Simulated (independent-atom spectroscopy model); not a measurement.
Simulated without chemical shifts from Dirac-Slater cross sections, dipole angular factors and TPP-2M paths; analyser transmission is flat. The TPP-2M gap parameter is set to 0, which shortens the paths if the solid is an insulator. Listed are full shells bound by more than 14 eV, with kinetic energy above 150 eV and area above 1 % of the strongest (a doublet is listed only if both partners pass the cuts on binding and kinetic energy, and then whole if its stronger partner passes 1 %); Auger lines and the 2s levels of N, O and F are left out, and shallow levels are bands in real solids. Conditions: photon energy 1253.6 eV, 54.7° between source and analyser; density 3.145 g/cm³.

Question: Every element of the compound shows at least one peak. Which elements are present, and in what ratio?

| binding energy (eV) | relative intensity |
| --- | --- |
| 18.0 | 1.2 |
| 30.5 | 5.6 |
| 50.9 | 13.8 |
| 55.7 | 7.0 |
| 63.5 | 10.2 |
| 87.1 | 6.3 |
| 284.2 | 21.9 |
| 335.2 | 100.0 |
| 340.5 | 68.5 |
| 532.3 | 57.0 |
| 559.9 | 27.2 |
| 671.6 | 17.6 |
| 1070.8 | 57.4 |

In this model the signal per atom, relative to the largest, is 0.110 for the peak at 284.2, 0.287 for the peak at 1070.8, 1.00 for the peak at 335.2.

Answer: Na₂PdC₂. Assignments: 18.0 C 2s, 30.5 Na 2p, 50.9 Pd 4p3/2, 55.7 Pd 4p1/2, 63.5 Na 2s, 87.1 Pd 4s, 284.2 C 1s, 335.2 Pd 3d5/2, 340.5 Pd 3d3/2, 532.3 Pd 3p3/2, 559.9 Pd 3p1/2, 671.6 Pd 3s, 1070.8 Na 1s. Intensity over signal per atom gives C 21.9/0.110 ≈ 200, Na 57.4/0.287 ≈ 200, Pd 100.0/1.00 ≈ 100, in the ratio 2 : 2 : 1.
